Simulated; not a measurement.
## How far is PAW off for Fe?

```xyz
1
Lattice="-0.0391 1.9221 1.9457 1.4788 -0.0346 1.9501 1.4790 1.9268 -0.0344" Properties=species:S:1:pos:R:3 pbc="T T T"
Fe    0.0000    0.0000    0.0000
```

The conventional cell has a = 2.429 Å, b = 2.448 Å, c = 2.476 Å, α = 112.51°, β = 104.69°, γ = 110.20°. Around Fe (atom 1) lie 12 Fe at 2.43 to 2.79 Å.

The cell is the one relaxed in the Materials Project (mp-1271068), not relaxed further here; entries there can be hypothetical. The listed cell was then made from it by scaling, straining or moving an atom.

Other magnetic orders may lie lower; this is the state that the run reached.

Methods: DFT, PBE, PAW with the program's default frozen-core files, scalar-relativistic; DFT, PBE, all-electron PAW with datasets made for the crystal, scalar-relativistic; DFT, PBE, all-electron LAPW, scalar-relativistic.

For PAW: a Γ-centred 16×16×16 k mesh, Fermi–Dirac smearing of 0.05 eV, cutoff 420 eV, spin-polarised from start moments Fe 3 μB. The crystal-made all-electron datasets (AE datasets) take a cutoff of 340 eV at this cell. LAPW targets a basis error of 0.5 meV/atom. The runs share mesh, smearing and spin set-up. Plane-wave (PAW) pressures include the program's estimate of the Pulay term.

Stress and pressure are positive in compression.

The change that made this cell: equal xy, yz and zx engineering shear strains of -2 %.

```tsv
quantity	PAW	AE datasets	LAPW
pressure (GPa)	-0.12	-0.30	-0.30
stress xx (GPa)	-5.45	-5.67	-5.67
stress yy (GPa)	3.45	3.27	3.27
stress zz (GPa)	1.65	1.49	1.49
stress yz (GPa)	1.59	1.60	1.60
stress xz (GPa)	1.64	1.62	1.62
stress xy (GPa)	1.95	1.94	1.94
moment of the cell (μB)	2.207	2.201	2.201
```

PAW's pressure differs from the LAPW value by +0.19 GPa.

Run times: 3 timed runs behind this took 51 s to 4.2 min of wall time each, on one thread of Intel Xeon Platinum 8488C (Sapphire Rapids). Launch command: `dft run input.yaml --threads 1 --pin off --max-ram 3072MiB --backend cpu --events-out ev --progress --plain --runs-dir out`. The hosts were shared, and the program was a development build.
